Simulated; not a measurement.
**Gap bowing between AlN and BN**

Plane-wave DFT, PBE, scalar-relativistic PAW potentials, cutoff 420 eV, no spin-orbit coupling; no spin polarisation. B takes a share x of the Al sites in ordered cells of 12 atoms, both ends in space group P6_3mc (not the usual structure of BN); cell and atoms relaxed, the order of lowest energy found at each x, Kohn–Sham gaps over the whole zone.

```tsv
x	space group	V (Å³/atom)	gap (eV)
0.000	P6_3mc	10.645	4.034
0.167	P31m	9.767	4.370
0.500	Cm	?	?
0.667	Cmc2_1	7.296	4.980
0.833	P31m	6.650	5.169
1.000	P6_3mc	5.969	5.227
```

Task: Fit the bowing parameter and predict the missing row.

Result: With E_g(x) = (1 − x)E_A + xE_B − b x(1 − x), the given alloys yield b = -0.99 eV at x = 0.167, -0.68 eV at x = 0.667, -1.01 eV at x = 0.833; least squares gives b = -0.82 eV. At x = 0.500 the line stands at 4.630 eV and the fit at 4.835 eV; the run gave 4.978 eV. The miss is 143 meV: this row alone gives b = -1.39 eV, so one b doesn't serve. Each small cell has its own order, and the band or valley that sets the gap can change along the series. Gaps above the line (negative b) as a rule mean that the lowest valley changes along the series, and each valley then needs a fit of its own. A linear mix of volumes gives 8.307 Å³/atom against 8.107 (-2.4 %). Mixing costs up to 0.40 eV per mixed site in these cells, above the k_BT ln 2 of random mixing (0.08 eV at 1300 K), so such alloys tend to separate in equilibrium.

Cost: about 12 core-minutes for the runs cited, on Intel Xeon Platinum 8259CL (Skylake/Cascade Lake) (shared hosts).